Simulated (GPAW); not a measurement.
# AlAs (F-43m) in GPAW: further runs

Aim: see how the results for AlAs move with the level of theory and the settings. Levels: revPBE+D3(BJ), PBEsol, PBEsol+D3, BLYP+D3(BJ), mBEEF. Tasks: equation of state, band structure.

Program: GPAW 26.7.0. These are calculated values, not measurements. Logs are shortened: lines on timing, memory, paths and dates and some standing lists are left out, and cuts for length are marked. The log counts tension as positive stress, the text compression.

### 1 Starting point

It takes space group F-43m (No. 216, cubic). Conventional cell: a = 5.661 Å, b = 5.661 Å, c = 5.661 Å, α = 90.00°, β = 90.00°, γ = 90.00°. As (site symmetry -43m) has 4 Al at 2.45 Å as nearest neighbours. Al (site symmetry -43m) is surrounded by 4 As at 2.45 Å.

### 2 Equation of state, revPBE+D3(BJ)

run.py

```python
from ase import Atoms
from ase.calculators.mixing import SumCalculator
from ase.eos import EquationOfState
from ase.io import Trajectory
from ase.units import GPa
from dftd3.ase import DFTD3
from gpaw import GPAW, PW

atoms = Atoms(['As', 'Al'],
              cell=[[0.0, 2.8304, 2.8304],
                    [2.8304, 0.0, 2.8304],
                    [2.8304, 2.8304, 0.0]],
              scaled_positions=[[0.75, 0.75, 0.75],
                                [0.0, 0.0, 0.0]],
              pbc=True)

traj = Trajectory('eos.traj', 'w')
volumes, energies = [], []
for x in [0.94, 0.96, 0.98, 1.0, 1.02, 1.04, 1.06]:
    a = atoms.copy()
    a.set_cell(atoms.cell * x**(1 / 3), scale_atoms=True)
    calc = GPAW(mode=PW(600),
                xc='revPBE',
                kpts={'size': (8, 8, 8), 'gamma': True},
                occupations={'name': 'fermi-dirac', 'width': 0.05},
                nbands=11,
                convergence={'density': 1e-05, 'energy': 1e-05},
                maxiter=150,
                txt=f'eos-{x:.2f}.txt')
    a.calc = SumCalculator([calc, DFTD3(method='revpbe', damping='d3bj')])
    energies.append(a.get_potential_energy())
    volumes.append(a.get_volume())
    p = -a.get_stress()[:3].mean() / GPa
    calc.write(f'eos-{x:.2f}.gpw')
    traj.write(a)
    print(f'{x:.2f} {volumes[-1]:10.4f} A^3 {energies[-1]:14.6f} eV {p:9.3f} GPa', flush=True)

v0, e0, B = EquationOfState(volumes, energies, eos='birchmurnaghan').fit()
print(f'V0 = {v0:.4f} A^3, E0 = {e0:.6f} eV, B0 = {B / GPa:.2f} GPa')
```

Potentials or basis: the program's PAW data sets (release 1.2.1) made for this functional, pw.

On the command line:

```
> OMP_NUM_THREADS=1 python run.py
```

Output:

```text
__  _  _
 | _ |_)|_||  |
 |__||  | ||/\| - 26.7.0

Input parameters:
  mode=PW(ecut=600.0),
  convergence={'density': 1e-05, 'energy': 1e-05},
  kpts=MonkhorstPack(size=(8, 8, 8), gamma=True),
  maxiter=150,
  nbands=11,
  occupations=Occupations(name='fermi-dirac', width=0.05),
  xc=XC(name='revPBE')

Diagonalizing LCAO Hamiltonian
Converting LCAO to pw mode

                    As

       Al

Atoms  # Å, Bohr magnetons
|   | symbol |        x |        y |        z |    initial magnetic moments |
|---|--------|----------|----------|----------|-----------------------------|
| 0 |     As | 4.158931 | 4.158931 | 4.158931 | ( 0.0000,  0.0000,  0.0000) |
| 1 |     Al | 0.000000 | 0.000000 | 0.000000 | ( 0.0000,  0.0000,  0.0000) |

Unit cell  # Å
| periodic |        x |        y |        z |  lengths |    angles |
|----------|----------|----------|----------|----------|-----------|
|      yes | 0.000000 | 2.772621 | 2.772621 | 3.921078 | 60.000000 |
|      yes | 2.772621 | 0.000000 | 2.772621 | 3.921078 | 60.000000 |
|      yes | 2.772621 | 2.772621 | 0.000000 | 3.921078 | 60.000000 |

Number of symmetries: 24
Symmetry operations  # r_c * U_cc + t_c -> r_c
|    | kind |            matrix            |
|----|------|------------------------------|
|  0 |  E   |  1, 0, 0,  0, 1, 0,  0, 0, 1 |
|  1 |  σ   |  1, 0, 0,  0, 0, 1,  0, 1, 0 |
|  2 |  σ   |  1, 0,-1,  0, 1,-1,  0, 0,-1 |
|  3 |  C3  |  1, 0,-1,  0, 0,-1,  0, 1,-1 |
|  4 |  C3  |  1,-1, 0,  0,-1, 1,  0,-1, 0 |
|  5 |  σ   |  1,-1, 0,  0,-1, 0,  0,-1, 1 |
|  6 |  σ   |  0, 1, 0,  1, 0, 0,  0, 0, 1 |
|  7 |  C3  |  0, 1, 0,  0, 0, 1,  1, 0, 0 |
|  8 |  C2  |  0, 1,-1,  1, 0,-1,  0, 0,-1 |
|  9 |  S4  |  0, 1,-1,  0, 0,-1,  1, 0,-1 |
| 10 |  C3  |  0, 0, 1,  1, 0, 0,  0, 1, 0 |
| 11 |  σ   |  0, 0, 1,  0, 1, 0,  1, 0, 0 |
| 12 |  S4  |  0, 0,-1,  1, 0,-1,  0, 1,-1 |
| 13 |  C3  |  0, 0,-1,  0, 1,-1,  1, 0,-1 |
| 14 |  S4  |  0,-1, 1,  1,-1, 0,  0,-1, 0 |
| 15 |  C2  |  0,-1, 1,  0,-1, 0,  1,-1, 0 |
| 16 |  C3  |  0,-1, 0,  1,-1, 0,  0,-1, 1 |
| 17 |  S4  |  0,-1, 0,  0,-1, 1,  1,-1, 0 |
| 18 |  S4  | -1, 1, 0, -1, 0, 1, -1, 0, 0 |
| 19 |  C3  | -1, 1, 0, -1, 0, 0, -1, 0, 1 |
| 20 |  C3  | -1, 0, 1, -1, 1, 0, -1, 0, 0 |
| 21 |  S4  | -1, 0, 1, -1, 0, 0, -1, 1, 0 |
| 22 |  σ   | -1, 0, 0, -1, 1, 0, -1, 0, 1 |
| 23 |  C2  | -1, 0, 0, -1, 0, 1, -1, 1, 0 |

BZ-sampling:
  Number of BZ points: 512
  Number of IBZ points: 29

  Monkhorst-Pack size: [8, 8, 8]
  Monkhorst-Pack shift: [0.0625, 0.0625, 0.0625]

K-points  # in reciprocal-cell coordinates
|     |                                coordinates |     weight |
|-----|--------------------------------------------|------------|
|   0 | (  0.00000000,   0.00000000,   0.00000000) | 0.00195312 |
|   1 | (  0.12500000,   0.12500000,   0.00000000) | 0.01171875 |
|   2 | (  0.12500000,   0.12500000,   0.12500000) | 0.01562500 |
|   3 | (  0.25000000,   0.12500000,   0.12500000) | 0.02343750 |
|   4 | (  0.25000000,   0.25000000,   0.00000000) | 0.01171875 |
|   5 | (  0.25000000,   0.25000000,   0.12500000) | 0.04687500 |
|   6 | (  0.25000000,   0.25000000,   0.25000000) | 0.01562500 |
|   7 | (  0.37500000,   0.25000000,  -0.37500000) | 0.04687500 |
|   8 | (  0.37500000,   0.25000000,   0.12500000) | 0.04687500 |
|   9 | (  0.37500000,   0.25000000,   0.25000000) | 0.04687500 |
| ... |                                            |            |
|  28 | (  0.50000000,   0.50000000,   0.50000000) | 0.00781250 |

Plane wave coefficients: 1436
Cutoff: 600.0 eV

Spin-components: 1 (collinear spins)
Bands:           11
Projectors:      10
Spin-degeneracy: 2
Datatype:        complex128

Parallelization:
  kpt:    1
  domain: 1
  band:   1

Density:
  Valence electrons: 8.0
  Components: 1
  Grid points: [24 24 24]
  Charge: 0.0  # |e|

Potential:
  Grid points: [24 24 24]

species:
  As:
    name:    Arsenic
    Z:       33.0
    valence: 5
    core:    28
    charge:  0.0  # [|e|]
    compensation charges:
      type: gauss
      rc: 0.33  # [Å]
      lmax: 2
    cutoffs:
      filter: 1.87  # [Å]
      core: 2.96  # [Å]
    projectors
    | kind |    occ | energy [eV] | rcut [Å] |
    |------|--------|-------------|----------|
    |   4s |  2.000 |     -14.425 |    1.058 |
    |   4p |  3.000 |      -5.155 |    1.058 |
    |    s |        |      12.786 |    1.058 |
    |    p |        |      22.056 |    1.058 |
    |    d |        |       0.000 |    1.058 |

    Using partial waves for As as LCAO basis

  Al:
    name:    Aluminium
    Z:       13.0
    valence: 3
    core:    10
    charge:  0.0  # [|e|]
    compensation charges:
      type: gauss
      rc: 0.34  # [Å]
      lmax: 2
    cutoffs:
      filter: 1.91  # [Å]
      core: 2.36  # [Å]
    projectors
    | kind |    occ | energy [eV] | rcut [Å] |
    |------|--------|-------------|----------|
    |   3s |  2.000 |      -7.723 |    1.085 |
    |   3p |  1.000 |      -2.699 |    1.085 |
    |    s |        |      19.489 |    1.085 |
    |    p |        |      24.513 |    1.085 |
    |    d |        |       0.000 |    1.085 |

    Using partial waves for Al as LCAO basis

Reference energy: -68113.218379  # eV

eigensolver:
  PPCG
  Converge bands: occupied
  niter=2

density mixing:
  MSR1-Mixer
  Pratt-step length: 0.05
  Maximum mixing coefficient: 0.75
  Old densities: 10
  SVD Regularization: 0.005
  Good broyden scale: 1.0
  Trust region scale: 1.0
  Backstep threshold: 4.0
  History deletion threshold: 6.0
  Fourier metric: weight=20.0, sigma=0.015

occupation numbers:
  Fermi-Dirac:
    width: 0.0500  # eV

poisson solver:
  ecut: 4800.0  # eV

xc functional:
  name: revPBE with 2 nearest neighbor stencil

convergence criteria:
- Maximum integral of absolute [dens]ity change: 1e-05 electrons / valence electron
- Maximum [total energy] change in last 3 cyles: 1e-05 eV / valence electron
- Maximum integral of absolute [eigenst]ate change: 4e-08 eV^2 / valence electron
maximum number of iterations: 150

SCF iterations
|iter     | |      energy | eigst |  dens |
|---------|-|-------------|-------|-------|
|iter:   1| |   -8.811234 | -0.43 |       |
|iter:   2| |   -8.789747 | -2.66 | -0.83 |
|iter:   3| |   -8.704814 | -1.98 | -0.86 |
|iter:   4| |   -8.708053 | -3.31 | -1.46 |
|iter:   5| |   -8.708529 | -4.45 | -2.00 |
|iter:   6| |   -8.708544 | -6.06 | -2.79 |
|iter:   7| |   -8.708545c| -7.63c| -3.74 |
|iter:   8| |   -8.708545c| -8.50c| -4.18 |
|iter:   9| |   -8.708545c| -9.35c| -5.41c|

Converged in 9 steps
Energy contributions relative to reference atoms: (reference = -68113.218379)

Energy contributions:
  Kinetic:          26.658114
  Coulomb:         -23.126034
  Zero:             -0.024418
  External:          0.000000
  Xc:              -12.216207
  Entropy:          -0.000000
  Spinorbit:         0.000000
  ----------------------------
  Free energy:      -8.708545
  Extrapolated:     -8.708545

dipole moment: (-6.078454, -6.078454, -6.078454)  # |e|*Ang

Fermi level: 5.634
Eigenvalues  # (at kpt = [0.000, 0.000, 0.000])
| band index |      eig [eV] | occ [0-2] |
|------------|---------------|-----------|
|          0 |        -7.253 |     2.000 |
|          1 |         4.946 |     2.000 |
|          2 |         4.946 |     2.000 |
|          3 |         4.946 |     2.000 |
|          4 |         7.606 |     0.000 |
|          5 |         9.365 |     0.000 |
|          6 |         9.365 |     0.000 |
|          7 |         9.365 |     0.000 |
|          8 |        14.094 |     0.000 |
|          9 |        14.094 |     0.000 |
|         10 |        14.357 |     0.000 |

Gap: 1.363 eV
Transition (v -> c):
  (s=0, k=0, n=3, [0.00, 0.00, 0.00]) -> (s=0, k=24, n=4, [0.50, 0.50, 0.00])
Direct/indirect transitions are different
Direct gap: 2.660 eV
Transition at: (s=0, k=0, n=3, [0.00, 0.00, 0.00])

Stress tensor  # eV/Ang^3
|         x |         y |         z |
|-----------|-----------|-----------|
| -0.061547 |  0.000000 |  0.000000 |
|  0.000000 | -0.061547 |  0.000000 |
|  0.000000 |  0.000000 | -0.061547 |

# Writing to eos-0.94.gpw (mode='')
```

Run time: 74 s. Hardware: 1 thread of Arm Neoverse V1, shared host; peak memory 0.2 GiB.

What came out:

```yaml
Equilibrium_volume: 22.47 Å³/atom
Bulk_modulus: 76 GPa
Pressure_derivative_of_the_bulk_modulus: 4.3
```

Energy against volume, from the lowest point:
| volume (Å³/atom) | energy (meV/atom) |
| --- | --- |
| 21.314 | 15.18 |
| 21.768 | 5.14 |
| 22.221 | 0.26 |
| 22.675 | 0.00 |
| 23.128 | 3.90 |
| 23.582 | 11.54 |
| 24.035 | 22.54 |

### 3 Band structure, PBEsol, spin-orbit coupling, no magnetisation

run.py

```python
import numpy as np
import spglib
from ase import Atoms
from ase.dft.bandgap import bandgap
from ase.io import read, write
from ase.units import GPa
from gpaw import GPAW, PW, setup_paths
from gpaw.spinorbit import soc_eigenstates

setup_paths.insert(0, '.')

atoms = read('AlAs.cif')
cell, positions, numbers = spglib.find_primitive(
    (atoms.cell[:], atoms.get_scaled_positions(), atoms.numbers), symprec=1e-4)
atoms = Atoms(numbers, cell=cell, scaled_positions=positions, pbc=True)

calc = GPAW(mode=PW(600),
            xc='PBEsol',
            kpts={'size': (8, 8, 8), 'gamma': True},
            occupations={'name': 'fermi-dirac', 'width': 0.05},
            nbands=11,
            convergence={'density': 1e-05, 'energy': 1e-05},
            maxiter=150,
            txt='gpaw.txt')
atoms.calc = calc
energy = atoms.get_potential_energy()
forces = atoms.get_forces()
stress = atoms.get_stress()
calc.write('gs.gpw')
write('result.traj', atoms)
print(f'Energy: {energy:.6f} eV')
print('Forces (eV/A):')
print(forces.round(4))
print('Stress (GPa):', (stress / GPa).round(3))
print('Fermi level:', round(calc.get_fermi_level(), 4), 'eV')
print(f'Gap: {bandgap(calc)[0]:.4f} eV, direct: {bandgap(calc, direct=True)[0]:.4f} eV')

path = atoms.cell.bandpath('GXWKGLUWLK,UX', npoints=60, eps=1e-4)
bs_calc = calc.fixed_density(kpts=path, symmetry='off', nbands=21,
                             convergence={'bands': 'CBM+6.0', 'eigenstates': 1e-6}, txt='bands.txt')
bs = bs_calc.band_structure()
bs.write('bs.json')
print(f'Gap on the path: {bandgap(bs_calc)[0]:.4f} eV')

soc = soc_eigenstates(bs_calc, theta=0, phi=0)
np.savetxt('soc_bands.dat', soc.eigenvalues(), fmt='%.4f')
mesh = soc_eigenstates('gs.gpw', theta=0, phi=0)
np.savetxt('soc_mesh.dat', mesh.eigenvalues(), fmt='%.4f')
print('Fermi level with spin-orbit coupling:', round(mesh.fermi_level, 4), 'eV')
```

AlAs.cif

```cif
data_AlAs
_cell_length_a 5.66080000
_cell_length_b 5.66080000
_cell_length_c 5.66080000
_cell_angle_alpha 90.00000000
_cell_angle_beta 90.00000000
_cell_angle_gamma 90.00000000
_space_group_name_H-M_alt 'F-43m'
_space_group_name_Hall 'F -4 2 3'
_space_group_IT_number 216
loop_
_space_group_symop_operation_xyz
'x,y,z'
'y,-x,-z'
'-x,-y,z'
'-y,x,-z'
'x,-y,-z'
'y,x,z'
'-x,y,-z'
'-y,-x,z'
'z,x,y'
'-z,y,-x'
'z,-x,-y'
'-z,-y,x'
'-z,x,-y'
'z,y,x'
'-z,-x,y'
'z,-y,-x'
'y,z,x'
'-x,-z,y'
'-y,z,-x'
'x,-z,-y'
'-y,-z,x'
'x,z,y'
'y,-z,-x'
'-x,z,-y'
'x,y+1/2,z+1/2'
'y,-x+1/2,-z+1/2'
'-x,-y+1/2,z+1/2'
'-y,x+1/2,-z+1/2'
'x,-y+1/2,-z+1/2'
'y,x+1/2,z+1/2'
'-x,y+1/2,-z+1/2'
'-y,-x+1/2,z+1/2'
'z,x+1/2,y+1/2'
'-z,y+1/2,-x+1/2'
'z,-x+1/2,-y+1/2'
'-z,-y+1/2,x+1/2'
'-z,x+1/2,-y+1/2'
'z,y+1/2,x+1/2'
'-z,-x+1/2,y+1/2'
'z,-y+1/2,-x+1/2'
'y,z+1/2,x+1/2'
'-x,-z+1/2,y+1/2'
'-y,z+1/2,-x+1/2'
'x,-z+1/2,-y+1/2'
'-y,-z+1/2,x+1/2'
'x,z+1/2,y+1/2'
'y,-z+1/2,-x+1/2'
'-x,z+1/2,-y+1/2'
'x+1/2,y,z+1/2'
'y+1/2,-x,-z+1/2'
'-x+1/2,-y,z+1/2'
'-y+1/2,x,-z+1/2'
'x+1/2,-y,-z+1/2'
'y+1/2,x,z+1/2'
'-x+1/2,y,-z+1/2'
'-y+1/2,-x,z+1/2'
'z+1/2,x,y+1/2'
'-z+1/2,y,-x+1/2'
'z+1/2,-x,-y+1/2'
'-z+1/2,-y,x+1/2'
'-z+1/2,x,-y+1/2'
'z+1/2,y,x+1/2'
'-z+1/2,-x,y+1/2'
'z+1/2,-y,-x+1/2'
'y+1/2,z,x+1/2'
'-x+1/2,-z,y+1/2'
'-y+1/2,z,-x+1/2'
'x+1/2,-z,-y+1/2'
'-y+1/2,-z,x+1/2'
'x+1/2,z,y+1/2'
'y+1/2,-z,-x+1/2'
'-x+1/2,z,-y+1/2'
'x+1/2,y+1/2,z'
'y+1/2,-x+1/2,-z'
'-x+1/2,-y+1/2,z'
'-y+1/2,x+1/2,-z'
'x+1/2,-y+1/2,-z'
'y+1/2,x+1/2,z'
'-x+1/2,y+1/2,-z'
'-y+1/2,-x+1/2,z'
'z+1/2,x+1/2,y'
'-z+1/2,y+1/2,-x'
'z+1/2,-x+1/2,-y'
'-z+1/2,-y+1/2,x'
'-z+1/2,x+1/2,-y'
'z+1/2,y+1/2,x'
'-z+1/2,-x+1/2,y'
'z+1/2,-y+1/2,-x'
'y+1/2,z+1/2,x'
'-x+1/2,-z+1/2,y'
'-y+1/2,z+1/2,-x'
'x+1/2,-z+1/2,-y'
'-y+1/2,-z+1/2,x'
'x+1/2,z+1/2,y'
'y+1/2,-z+1/2,-x'
'-x+1/2,z+1/2,-y'
loop_
_atom_site_label
_atom_site_type_symbol
_atom_site_symmetry_multiplicity
_atom_site_Wyckoff_symbol
_atom_site_fract_x
_atom_site_fract_y
_atom_site_fract_z
_atom_site_occupancy
As1 As 4 c 0.2500000000 0.2500000000 0.2500000000 1
Al1 Al 4 a 0.0000000000 0.0000000000 0.0000000000 1
```

Potentials or basis: PAW data sets generated in the run's folder for this functional, pw.

On the command line:

```
> gpaw-setup -f PBEsol Al As
> OMP_NUM_THREADS=1 python run.py
```

Wall time 29 s (1 thread of Arm Neoverse V1, shared host); peak memory 0.24 GiB.

It converged, with:

```yaml
Free_energy: -10.0461 eV
Pressure: 0.9 GPa
Band_gap_on_the_k_mesh: 1.22 eV, indirect (least direct gap 1.87 eV)
Band_gap_along_the_path: 1.22 eV, indirect (least direct gap 1.87 eV)
```

Levels at the corners of the path, in eV from the valence-band top:
```
point  band 4  band 5  band 6  band 7  band 8  band 9  band 10  band 11  band 12  band 13
    Γ   -0.31    0.00    0.00    0.00    0.00    1.87     1.87     4.14     4.14     4.17
    X   -5.55   -2.35   -2.35   -2.22   -2.22    1.22     1.22     2.11     2.11    10.11
    W   -5.16   -3.39   -3.26   -2.96   -2.96    4.13     4.13     5.47     5.55     5.56
    K   -5.26   -3.61   -3.52   -1.92   -1.91    2.03     2.04     4.78     4.84     8.03
    Γ   -0.31    0.00    0.00    0.00    0.00    1.87     1.87     4.14     4.14     4.17
    L   -5.71   -1.02   -1.02   -0.84   -0.84    1.98     1.98     4.52     4.52     4.54
    U   -5.26   -3.61   -3.52   -1.92   -1.91    2.03     2.04     4.78     4.84     8.03
    W   -5.16   -3.39   -3.26   -2.96   -2.96    4.13     4.13     5.47     5.55     5.56
    L   -5.71   -1.02   -1.02   -0.84   -0.84    1.98     1.98     4.52     4.52     4.54
    K   -5.26   -3.61   -3.52   -1.92   -1.91    2.03     2.04     4.78     4.84     8.03
    U   -5.26   -3.61   -3.52   -1.92   -1.91    2.03     2.04     4.78     4.84     8.03
    X   -5.55   -2.35   -2.35   -2.22   -2.22    1.22     1.22     2.11     2.11    10.11
```

Caveat: spin-orbit coupling was added after a scalar SCF, so levels and gaps hold it while energy, forces, pressure and moments don't; this program's spin-orbit splittings come out too wide for heavy elements.

### 4 Equation of state, PBEsol+D3

run.py

```python
from ase import Atoms
from ase.calculators.mixing import SumCalculator
from ase.eos import EquationOfState
from ase.io import Trajectory
from ase.units import GPa
from dftd3.ase import DFTD3
from gpaw import GPAW, PW, setup_paths

setup_paths.insert(0, '.')

atoms = Atoms(['As', 'Al'],
              cell=[[0.0, 2.8304, 2.8304],
                    [2.8304, 0.0, 2.8304],
                    [2.8304, 2.8304, 0.0]],
              scaled_positions=[[0.75, 0.75, 0.75],
                                [0.0, 0.0, 0.0]],
              pbc=True)

traj = Trajectory('eos.traj', 'w')
volumes, energies = [], []
for x in [0.94, 0.96, 0.98, 1.0, 1.02, 1.04, 1.06]:
    a = atoms.copy()
    a.set_cell(atoms.cell * x**(1 / 3), scale_atoms=True)
    calc = GPAW(mode=PW(600),
                xc='PBEsol',
                kpts={'size': (8, 8, 8), 'gamma': True},
                occupations={'name': 'fermi-dirac', 'width': 0.05},
                nbands=11,
                convergence={'density': 1e-05, 'energy': 1e-05},
                maxiter=150,
                txt=f'eos-{x:.2f}.txt')
    a.calc = SumCalculator([calc, DFTD3(method='pbesol', damping='d3zero')])
    energies.append(a.get_potential_energy())
    volumes.append(a.get_volume())
    p = -a.get_stress()[:3].mean() / GPa
    calc.write(f'eos-{x:.2f}.gpw')
    traj.write(a)
    print(f'{x:.2f} {volumes[-1]:10.4f} A^3 {energies[-1]:14.6f} eV {p:9.3f} GPa', flush=True)

v0, e0, B = EquationOfState(volumes, energies, eos='birchmurnaghan').fit()
print(f'V0 = {v0:.4f} A^3, E0 = {e0:.6f} eV, B0 = {B / GPa:.2f} GPa')
```

On the command line:

```
> gpaw-setup -f PBEsol Al As
> OMP_NUM_THREADS=1 python run.py
```

Wall time 76 s (1 thread of Arm Neoverse V1, shared host); peak memory 0.23 GiB.

The run converged. Its results:

```yaml
Equilibrium_volume: 22.59 Å³/atom
Bulk_modulus: 75 GPa
Pressure_derivative_of_the_bulk_modulus: 4.2
```

Energy against volume, from the lowest point:
```
volume (Å³/atom)  energy (meV/atom)
          21.314              18.54
          21.768               7.36
          22.221               1.35
          22.675               0.00
          23.128               2.83
          23.582               9.44
          24.035              19.44
```

(Part 1 of 2 ends here.)
